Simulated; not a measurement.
## YTl: enthalpy against pressure

YTl, Pm-3m, a = 3.736 Å. The structure is a COD entry; whether it is the stable form wasn't checked. The program: PBEsol, PAW, 420 eV, Γ-centred 12×12×12 mesh on 2 atoms, Gaussian smearing 0.10 eV; no spin polarisation. Cell and atoms are relaxed at each pressure, and no other structure is tried, so the rows at high pressure may lie past a change of phase. y is the enthalpy over the state at zero pressure; there V0 = 26.069 Å³/atom. The pressures are the targets, met within 0.04 GPa.

| P (GPa) | y (eV/atom) |
| --- | --- |
| -2.0 | -0.3310 |
| 0.0 | 0.0000 |
| 2.0 | 0.3203 |
| 5.0 | 0.7842 |
| 10.0 | ? |
| 20.0 | 2.9080 |
| 40.0 | 5.4215 |

Fit y = c1 P + c2 P² + c3 P³ to the other rows, say what c1 and c2 mean, and predict the missing value.

Least squares on the rows shown. y = 0.16206 P − 0.0010041 P² + 8.5278×10⁻⁶ P³. Since dH/dP = V, c1 is V0: 0.16206 eV/GPa × 160.2 = 25.962 Å³ against 26.069; c2 = −V0/(2B0) gives B0 = 81 GPa, where a Birch–Murnaghan fit to the volumes of the same runs (not shown) gives 62 GPa: a cubic over this range folds the higher terms into c2. Above P = −c2/(3 c3) = 39 GPa the cubic's slope, the volume, would rise with pressure, so the form fails there. At P = 10.0 the fit asked for gives 1.5287 eV/atom. The run gave 1.5236 eV/atom, so the fit is 0.0051 eV/atom too high, 0.089 % of the span of the series, against an rms of 0.0016 eV/atom on the fitted rows. With a term in P⁴ added, a fit to the same known rows predicts 1.5214 eV/atom, a smaller miss on the other side.

Spin–orbit coupling is left out, which can shift energies with elements as heavy as these.

Run times: 7 of the runs behind this (inputs of 2 atoms) took 10 to 18 s of wall time each (median 14 s), on one thread of Arm Neoverse V1 or Arm Neoverse V2. Among them: PBEsol cell relaxation, 18 s. Launch command: `dft run input.yaml --threads 1 --pin off --max-ram 2560MiB --backend cpu --events-out ev --progress --plain --runs-dir out`. The hosts were shared, so the times are rough. The program was a development build.
